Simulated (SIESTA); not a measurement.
Runs of SIESTA 5.4.2 on PbO (Litharge). It takes space group P4/nmm (No. 129, tetragonal). The conventional cell has a = 3.990 Å, b = 3.990 Å, c = 5.010 Å, α = 90.00°, β = 90.00°, γ = 90.00°. Pb (site symmetry 4mm) has 4 O at 2.33 Å as nearest neighbours. Around O (site symmetry -4m2) lie 4 Pb at 2.33 Å. 

```tsv
task	level	potentials or basis	cell	optimiser	force tolerance	energy shift	gap on the mesh (eV)	pressure (GPa)	largest force (eV/Å)
band structure	vdW-DF-cx	PseudoDojo 0.4 standard (PBE files), DZP (energy shift 0.002 Ry)	as given	-	-	0.002 Ry	1.41	2.6	0.35
band structure	LDA	PseudoDojo 0.4 standard (LDA files), DZP (energy shift 0.003 Ry; two zetas on semicore shells)	as given	-	-	0.003 Ry	1.35	-1.0	(b)
relaxation of cell and atoms	PBE	PseudoDojo 0.4 standard (PBE files), TZDP (energy shift 0.002 Ry)	relaxed	CG	0.02 eV/Å	0.002 Ry	1.75	0.1	0.01
single point	PBE	PseudoDojo 0.4 standard (PBE files), DZP (energy shift 0.002 Ry)	as given	-	-	0.002 Ry	1.40	(a)	0.45
```

Alike in all rows: no spin polarisation; k mesh 7 × 7 × 6; smearing fermi-dirac 0.05 eV; grid cutoff 800 Ry.

Estimate the missing entries.

(a) 5.6; (b) 0.17.

Caveats: spin-orbit coupling is left out, which as a rule narrows the gap of such compounds by several tenths of an eV; the basis of atomic orbitals isn't converged, which shifts pressures, moduli and gaps; semicore shells carry a single zeta, which can move pressures by several GPa and volumes by a few percent (some runs); the mesh misses the band edges, which the band path finds closer together (some runs); an odd mesh through Γ misses points on the zone boundary, where band edges often lie (some runs); the potentials were made for another functional, which shifts forces and pressure (some runs).

A k mesh can miss the band edges, and the runs leave out spin-orbit coupling on Pb.

Not every run made on this cell is shown here.

Wall time of the runs with 4 atoms in the input: PBE single point, 2.1 min; vdW-DF-cx band structure, 2.6 min; LDA band structure, 4.1 min; PBE cell relaxation, 48 min. They ran on one thread of various Arm Neoverse and Intel Xeon processors. Launch command of the longest: `siesta < PbO.fdf > PbO.out 2>&1`. Each time covers all that its run computed. The hosts were shared with other jobs, which can slow a run.
